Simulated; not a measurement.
Input and command of a calculation (plane waves; scalar-relativistic PAW potentials unless the input names others):

```yaml
crystal:
  lattice:
    - [4.8038094894, 0.0, 0.0]
    - [0.0, 4.8038094894, 0.0]
    - [0.0, 0.0, 4.8038094894]
  atoms:
    - { symbol: Ca, position: [0.0, 0.5, 0.5] }
    - { symbol: Ca, position: [0.5, 0.0, 0.5] }
    - { symbol: Ca, position: [0.5, 0.5, 0.0] }
    - { symbol: Pb, position: [0.0, 0.0, 0.0] }
    - { symbol: O, position: [0.5, 0.5, 0.5] }
basis:
  ecutwfc: 420
kpoints:
  mp_grid: { grid: [6, 6, 6] }
hamiltonian:
  xc: lda+u
  dispersion: d3bj
scf:
  occupations: { method: gaussian, width: 0.1 }
  max_iter: 60
output:
  forces: true
  eigenvalues: true
  stress: true
```

```bash
dft run input.yaml --threads 2 --pin off --max-ram 5120MiB --backend cpu --events-out ev --progress --plain --runs-dir out
```

**Question.** Will this input run?

**Answer.** The program refuses it, because of an unknown functional (hamiltonian.xc: "pbe" → "lda+u"). With the sound run's settings it is accepted.

Abridged log:
```
Error: YAML parse error: error: line 17 column 7: hamiltonian.xc: unknown variant `lda+u`, expected one of `lda`, `lda-pw`, `pw92`, `pbe`, `pbesol`, `rpbe`, `revpbe`, `blyp`, `pbe0`, `revpbe0`, `b3lyp`, `b3lyp5`, `hse06`, `wpbeh`, `hiss`, `lc_wpbe`, `cam_b3lyp`, `hf`, `r2scan`, `r2scanh`, `r2scan0`, `r2scan50`
  --> <input>:17:7
   |
15 |   mp_grid: { grid: [6, 6, 6] }
16 | hamiltonian:
17 |   xc: lda+u
   |       ^ hamiltonian.xc: unknown variant `lda+u`, expected one of `lda`, `lda-pw`, `pw92`, `pbe`, `pbesol`, `rpbe`, `revpbe`, `blyp`, `pbe0`, `revpbe0`, `b3lyp`, `b3lyp5`, `hse06`, `wpbeh`, `hiss`, `lc_wpbe`, `cam_b3lyp`, `hf`, `r2scan`, `r2scanh`, `r2scan0`, `r2scan50`
18 |   dispersion: d3bj
19 | scf:
   |
```